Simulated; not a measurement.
Clean, relaxed (100) surface of TaN, space group P6/mmm (No. 191) (top face towards +c; atoms held fixed, by place in the list: 1, 2, 3):

```
CELL_PARAMETERS angstrom
2.90359 0.00000 0.00000
0.00000 5.20509 0.00000
0.00000 0.00000 21.50774
ATOMIC_POSITIONS crystal
Ta 0.00000 0.50000 0.39521
N 0.00000 0.00000 0.39521
Ta 0.50000 0.00000 0.46507
N 0.00000 0.25214 0.50380
N 0.00000 0.74786 0.50380
Ta 0.50000 0.50000 0.55486
Ta 0.00000 0.00000 0.58294
N 0.00000 0.50000 0.61509
```

Computed with DFT PBEsol, scalar-relativistic, plane waves, PAW. Cutoff 420 eV; k points 10×6×1 on the computed 8-atom cell (Γ-centred); Gaussian smearing, width 0.10 eV; no spin polarisation. The cell repeats along c with a dipole correction in the vacuum.

N (atom) is adsorbed on the top face, one adsorbate per 15.1 Å², and relaxed from 3 starting sites (fractions of a and b). E_ads counts from the clean slab and the free adsorbate (spin-polarised where it has unpaired electrons); negative means bound. Heights count from the highest slab atom after relaxation. Δφ is the top face's. Δp counts per cell along +c. Bonded neighbours lie within 1.25 times the sum of covalent radii (1.35 for H) and, on that scale, within 12 % of the closest. With the adsorbate the cell is lengthened along c to keep the vacuum.

```json
{"start": "top (N) at (0.00, 0.50)", "ends at": "(0.00, 0.50), 1 bonded neighbour (N)", "E_ads (eV)": "-4.20", "height (Å)": "1.18", "shortest contact": "N–N 1.18 Å", "Δφ (eV)": "+0.74", "Δp (e·Å)": "-0.063"}
{"start": "hollow (Ta-N) at (0.50, 0.75)", "ends at": "(0.50, 0.92), 2 bonded neighbours (Ta), largest slab move 0.7 Å", "E_ads (eV)": "-9.50", "height (Å)": "1.07", "shortest contact": "N–Ta 1.87 Å", "Δφ (eV)": "+2.15", "Δp (e·Å)": "-0.223"}
{"start": "bridge (N-Ta) at (0.00, 0.75)", "ends at": "(0.00, 0.64), 1 bonded neighbour (Ta), largest slab move 0.7 Å", "E_ads (eV)": "-5.92", "height (Å)": "1.14", "shortest contact": "N–N 1.33 Å", "Δφ (eV)": "+0.86", "Δp (e·Å)": "-0.107"}
```

Among the sites tried, the lowest end comes from the hollow (Ta-N) at (0.50, 0.75) start; other sites may lie lower.

Each end is the local minimum or symmetric point that its start leads to. The slab is only 4.5 Å thick, so the energies aren't converged with thickness.

For at least one of the starts the bottom face's work function also shifts by over 0.1 eV: the slab is too thin to screen the adsorbate, so the work functions aren't converged with thickness.

Spin polarisation was left out, and a magnetic state may lie lower.

The reference crystal is a form of TaN, which isn't its usual structure.

Wall-clock times, where recorded: PBEsol single point, 35 s on one thread (processor not recorded); PBEsol relaxation (4 runs, 8 to 9 atoms), 1.8 to 4.8 min each on 2 threads of Intel Xeon Platinum 8488C (Sapphire Rapids); PBEsol cell relaxation (6 atoms), 5.1 min on one thread of Intel Xeon at 2.5 GHz (Skylake/Cascade Lake). Launch command of the longest: `dft run input.yaml --threads 1 --pin off --max-ram 2560MiB --backend cpu --events-out ev --progress --plain --runs-dir out`. The times give a sense of scale, and aren't a controlled comparison. Some hosts were shared, so the times are rough. The program was a development build.
